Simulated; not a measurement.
Crystal: NaMgF3.

```
CELL_PARAMETERS angstrom
3.95084 0.00000 0.00000
0.00000 3.95084 0.00000
0.00000 0.00000 3.95084
ATOMIC_POSITIONS crystal
Mg 0.50000 0.50000 0.50000
Na 0.00000 0.00000 0.00000
F 0.00000 0.50000 0.50000
F 0.50000 0.00000 0.50000
F 0.50000 0.50000 0.00000
```

The cell comes from a database or a generator and needn't be the stable form of this composition.

```yaml
Program: an electronic-structure code
Task: relaxation of cell and atoms
Functional: PBEsol
Potentials_or_basis: built-in PAW
Cutoff: "420 eV (not typed: the program's choice for these potentials)"
k_mesh: 7 × 7 × 7
Occupations: fermi-dirac, width 0.05 eV
Spin: no spin polarisation
```

At the start: volume 12.33 Å³/atom.

Where does the relaxation end?

It ends after 6 steps and the volume is 11.93 Å³/atom (-3.3 %); space group Pm-3m (No. 221, to 0.05 Å).

Step by step:
```
step  energy change (eV)  largest force (eV/Å)  volume (Å³)
   1              0.0000                0.0000        61.67
   2             -0.0118                0.0000        60.90
   3             -0.0207                0.0000        59.78
   4             -0.0149                0.0000        59.78
   5             -0.0154                0.0000        59.65
   6             -0.0147                0.0000        59.65
```

Final structure:
```xyz
5
Lattice="3.9073 0.0000 0.0000 0.0000 3.9073 0.0000 0.0000 0.0000 3.9073" Properties=species:S:1:pos:R:3 pbc="T T T"
Mg    1.9536    1.9536    1.9536
Na    0.0000    0.0000    0.0000
F     0.0000    1.9536    1.9536
F     1.9536    0.0000    1.9536
F     1.9536    1.9536    0.0000
```

Caveat: the plane-wave basis is chosen anew once the cell has moved, so the energies of steps on either side of that aren't comparable; the pressure holds a Pulay correction of +0.6 GPa for the finite cutoff; the PAW data sets come from PBE, with cores solved anew for the run's functional, which leaves a small shift of forces and pressure.

Cost: the PBEsol cell relaxation behind this (5 atoms in its input) took 3.8 s on 2 threads of Intel Xeon 6975P-C (Granite Rapids), with a peak memory of 0.4 GiB. The command was `dft run input.yaml --threads 2 --pin off --max-ram 5632MiB --backend cpu --events-out ev --progress --plain --runs-dir out`. The host was shared with other jobs. The program was a development build.
